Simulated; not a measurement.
WO₃: a faulty run and its cure

The input below was meant for crystalline WO₃, with PBE, plane waves and PAW.

```yaml
crystal:
  lattice:
    - [5.3031, 0.0, 0.0]
    - [0.0, 5.3031, 0.0]
    - [0.0, 0.0, 3.9348]
  atoms:
    - { symbol: W, position: [0.5136903228, 0.0251434932, 0.8920164125] }
    - { symbol: W, position: [0.0191163659, 0.4972658837, 0.0630204922] }
    - { symbol: O, position: [0.2691024346, 0.7189425431, -0.0580328146] }
    - { symbol: O, position: [0.7582567237, 0.7686419358, 0.0166078229] }
    - { symbol: O, position: [0.7657917116, 0.2651501473, 0.0036098843] }
    - { symbol: O, position: [0.2632475293, 0.246875975, -0.0155127179] }
    - { symbol: O, position: [0.4822167769, 0.0220083168, 0.5003254554] }
    - { symbol: O, position: [0.0129961994, 0.4647335604, 0.5240462514] }
basis:
  ecutwfc: 420
kpoints:
  mp_grid: { grid: [4, 4, 6] }
hamiltonian:
  xc: pbe
scf:
  occupations: { method: gaussian, width: 0.02 }
output:
  forces: true
  stress: true
  eigenvalues: true
relax:
  adjacent_minimum: "off"
  f_tol: 0.005
  max_steps: 2
  cell: { stress_tol: 0.05 }
```

Command:

```bash
dft run input.yaml --threads 2 --pin off --max-ram 5120MiB --backend cpu --events-out ev --progress --plain --runs-dir out
```

Output, shortened (HF is the Harris–Foulkes energy, dr2 the density residual in eV):

```text
Pseudopotential: W, paw, valence charge 14, recommended cutoff 420 eV (normal)
Pseudopotential: O, paw, valence charge 6, recommended cutoff 420 eV (normal)
Crystal: 8 atoms, lattice volume = 110.658 Å³
Basis set: ecut = 420 eV, 2141 PW (Γ), exchange–correlation on 72×72×54 points (8 copies of the dense FFT grid, shifted against one another)
Bands: 40, of which v1, the nominal top of the filled ones, is band 32 counted from 1 (31 counted from 0)
Symmetry: 1 space group operations
Space group: P1 (ITA 1), of the structure as read, at distance tolerance 4.8e-5 Å
k-points: 52 of 96 (time reversal used)
Initial density: superposition of atomic densities, corrected by the library's trained network
SCF iter   1: HF=-24174.798802 eV  Δρ=5.47e-3  dr2=2.43e-2
SCF iter   2: HF=-24174.796696 eV  Δρ=2.94e-3  dr2=5.51e-3
SCF iter   3: HF=-24174.796534 eV  Δρ=1.33e-3  dr2=1.88e-3
SCF iter   4: HF=-24174.796496 eV  Δρ=4.44e-4  dr2=2.27e-4
   ...
SCF 1 converged in 9 iterations: F = -24174.796722 eV  dr2 = 4.03e-8
relax step   1: F+E_penalty+E_count = -24174.79672223 eV  Δ(F+E_penalty+E_count) = +0.000e0 eV  max|allowed force component| = 1.359e1 eV/Å  Δτ_max = 0.0000 Å  P = +14.443 GPa  Ω = 110.658 Å³  (9 SCF iters, dr2 threshold 1.00e-7 eV, accepted)
Crystal: 8 atoms, lattice volume = 115.744 Å³
Basis set: ecut = 420 eV, 2243 PW (Γ), exchange–correlation on 72×72×54 points (8 copies of the dense FFT grid, shifted against one another)
Initial density: handed on by an earlier stage of this run
SCF iter  13: HF=-24176.491592 eV  Δρ=4.83e-7  dr2=3.18e-10
SCF iter  14: HF=-24176.491592 eV  Δρ=3.18e-7  dr2=1.28e-10
SCF iter  15: F=-24176.491592 eV  HF=-24176.491592 eV  Δρ=8.42e-8  dr2=1.28e-11
SCF 2 converged in 15 iterations: F = -24176.491592 eV  dr2 = 1.28e-11
relax step   2: F+E_penalty+E_count = -24176.49159195 eV  Δ(F+E_penalty+E_count) = -1.695e0 eV  max|allowed force component| = 3.087e0 eV/Å  Δτ_max = 0.1867 Å  P = -0.404 GPa  Ω = 115.744 Å³  energy of the carried Pulay correction = -2.035e-2 eV  (15 SCF iters, accepted)
Step failed. What follows is not a result of the run: it is the report of the last solve that finished, which converged after 15 SCF iterations.
Free energy (F): -24176.491592 eV
E sigma→0 (E₀):  -24176.491592 eV
Fermi energy:    5.965996 eV
--- Forces (eV/Å), atoms counted from 1 ---
  atom   1  W      0.10314020    -0.68598684     3.08712634
  atom   2  W      0.11385657     0.82798425     1.52967478
  atom   3  O      0.46790606     0.22698993     0.13656267
  atom   4  O     -0.18889795    -0.21272139    -0.48106754
  atom   5  O     -0.63384804    -0.54913708    -0.39334013
  atom   6  O     -0.40572001     0.36133708     0.03857611
  atom   7  O      0.27978703    -0.08296862    -2.68855901
  atom   8  O      0.26377660     0.11450198    -1.22899140
--- Stress (GPa, compression-positive) ---
       -1.874494      -1.003150      -0.598662
       -1.003150      -2.120243       0.553885
       -0.598662       0.553885       0.903646
  P = ⅓ Tr σ = -1.0304 GPa (-10.304 kbar)
```

**Question.** Name the fault and the cure.

**Answer.** The fault is a relaxation cut at too few steps. Forces or stress still stood over their tolerances at the last step allowed. The cure is more steps.

Mended input, as a difference:

```diff
 relax:
-  max_steps: 2
+  max_steps: 100
```

The mended run converges, with a pressure of -0.01 GPa, a largest force of 0.002 eV/Å.

Time of the mended run: 6.3 min on 2 threads of Intel(R) Xeon(R) Processor @ 2.50GHz (Skylake/Cascade Lake) (shared host), peak memory 0.49 GiB.

This form isn't the usual stable structure of the compound.